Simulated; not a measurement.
Take a crystal in which Ti has been replaced by Mn on all its sites, with the cell rescaled by a rough guess (in some cases also distorted within its space group) and nothing relaxed:

```
CELL_PARAMETERS angstrom
3.76330 0.00000 0.00000
0.00000 3.76330 0.00000
0.00000 0.00000 3.76330
ATOMIC_POSITIONS crystal
Mn 0.00000 0.00000 0.00000
Pd 0.00000 0.50000 0.50000
Pd 0.50000 0.00000 0.50000
Pd 0.50000 0.50000 0.00000
```

All numbers below come from DFT PBE, scalar-relativistic, plane waves, PAW.

Plane waves to 420 eV, a k mesh through Γ of 12×12×12 on the computed 4-atom cell and Gaussian smearing (0.10 eV); collinear spin from starting moments 3.99 0.22 0.22 0.22 μB.

Task: What pressure does the cell carry?

Result: The pressure is 25.7 GPa (positive in compression), so the cell would expand.

Task: Is it a metal on this mesh?

Result: Yes, a band crosses the Fermi level.

Task: What is its energy against the elements in their standard states?

Result: -0.087 eV/atom at this unrelaxed geometry, with the elements in the same functional.

Task: What moments result?

Result: Mn1 3.69, Pd2 0.18, Pd3 0.18, Pd4 0.18 μB.

Only parallel moments were tried here.

Cost: 3 timed runs behind this took 4.8 to 96 s of wall time each, on 1 to 10 threads of Intel Xeon Platinum 8259CL (Skylake/Cascade Lake), where recorded. Among them: PBE single point, 26 s on one thread. Some hosts were shared with other jobs. The program was a development build.
